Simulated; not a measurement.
GaP (F-43m), random displacements

These are results of an electronic-structure code, DFT r2SCAN, scalar-relativistic, plane waves, PAW, not measurements. The runs took a 500 eV cutoff, a Γ-centred 6×6×6 mesh and Gaussian smearing (0.05 eV). No spin polarisation. Energies are free energies at this smearing, counted from the undisturbed cell; pressure is positive in compression.

Reference structure (as given, not relaxed at this level):

```
Ga P
1.0
     5.45050    0.00000    0.00000
     0.00000   -5.45050    0.00000
     0.00000    0.00000   -5.45050
Ga P
4 4
Cartesian
  0.0000 -2.7252 -2.7252
  2.7252 0.0000 -2.7252
  2.7252 -2.7252 0.0000
  0.0000 0.0000 0.0000
  4.0879 -4.0879 -4.0879
  1.3626 -1.3626 -4.0879
  1.3626 -4.0879 -1.3626
  4.0879 -1.3626 -1.3626
```

The atoms are displaced (Å, in the unstrained cell):

```
atom ux uy uz
 Ga1   0.094  -0.165  -0.084
 Ga2  -0.272   0.064   0.115
 Ga3  -0.024  -0.011  -0.095
 Ga4   0.018   0.218  -0.119
  P5  -0.380   0.228  -0.016
  P6   0.399  -0.114   0.418
  P7  -0.063  -0.039  -0.035
  P8   0.228  -0.180  -0.184
```

The cell is not strained.

Q: What are the energy change, the stress and the forces?

A: ΔE = 607.3 meV/atom; stress (xx, yy, zz, yz, xz, xy; compression positive) (4.19, 10.99, 8.98, 1.70, 0.32, -0.82) GPa; gap on the mesh 0.51 eV.
```csv
atom,Fx (eV/Å),Fy,Fz
Ga1,-0.79,0.73,-1.55
Ga2,4.80,1.51,0.47
Ga3,-0.44,2.74,-2.06
Ga4,-2.73,-2.79,2.43
P5,3.71,-3.55,1.89
P6,-3.47,-3.49,-4.91
P7,0.50,2.42,1.36
P8,-1.58,2.44,2.36
```

Cost: 1 run of about 2.7 core-minutes, on Arm Neoverse V2 (shared hosts).